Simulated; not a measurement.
Response of TlSn to small distortions

```yaml
crystal:
  lattice:
    - [3.61473, 0.00000, 0.00000]
    - [0.00000, 3.61473, 0.00000]
    - [0.00000, 0.00000, 4.37500]
  atoms:
    - { symbol: Tl, position: [0.00000, 0.00000, 0.00000] }
    - { symbol: Sn, position: [0.50000, 0.50000, 0.50000] }
```

Atoms are numbered in the order listed.

The cell comes from COD entry 1539744, which wasn't checked; take it as a given geometry.

No spin–orbit coupling, which matters for the heavy atoms here.

These are results of DFT, LDA, all-electron LAPW, scalar-relativistic, not measurements.

Sampling and basis: a Γ-centred 9×9×8 k mesh, Fermi–Dirac smearing of 0.08 eV, basis error target 0.25 meV/atom, no spin polarisation.

The unchanged cell is at -3.29 GPa.

In a metal, stresses and small energies carry noise from the k mesh.

x, y and z are the Cartesian axes of the cell as listed; fractional coordinates follow a strain, and an engineering shear is twice the off-diagonal strain component.

Task: One change gave: energy change +2 meV/atom; stress change (xx, yy, zz, yz, xz, xy) 0.02, 0.02, 0.10, -0.42, -0.42, -0.12 GPa, compression positive. Which change was it?
A. equal xy, yz and zx engineering shear strains of -2 %
B. equal xy, yz and zx engineering shear strains of -1 %
C. equal xy, yz and zx engineering shear strains of +1 %
D. equal xy, yz and zx engineering shear strains of +2 %

Result: D. For equal xy, yz and zx engineering shear strains of -2 %: energy change +2 meV/atom; stress change (xx, yy, zz, yz, xz, xy) 0.02, 0.02, 0.11, 0.47, 0.47, 0.17 GPa, compression positive. For equal xy, yz and zx engineering shear strains of -1 %: energy change under 1 meV/atom; stress change (xx, yy, zz, yz, xz, xy) 0.01, 0.01, 0.03, 0.23, 0.23, 0.08 GPa, compression positive. For equal xy, yz and zx engineering shear strains of +1 %: energy change under 1 meV/atom; stress change (xx, yy, zz, yz, xz, xy) 0.00, 0.00, 0.03, -0.22, -0.22, -0.06 GPa, compression positive.

Cost: 5 timed runs behind this (inputs of 2 atoms) took 29 to 64 s of wall time each (median 59 s), on one thread of Intel Xeon 6975P-C (Granite Rapids) or Intel Xeon Platinum 8488C (Sapphire Rapids). Launch command: `dft run input.yaml --threads 1 --pin off --max-ram 3072MiB --backend cpu --events-out ev --progress --plain --runs-dir out`. The hosts were shared, so the times are rough. The program was a development build.
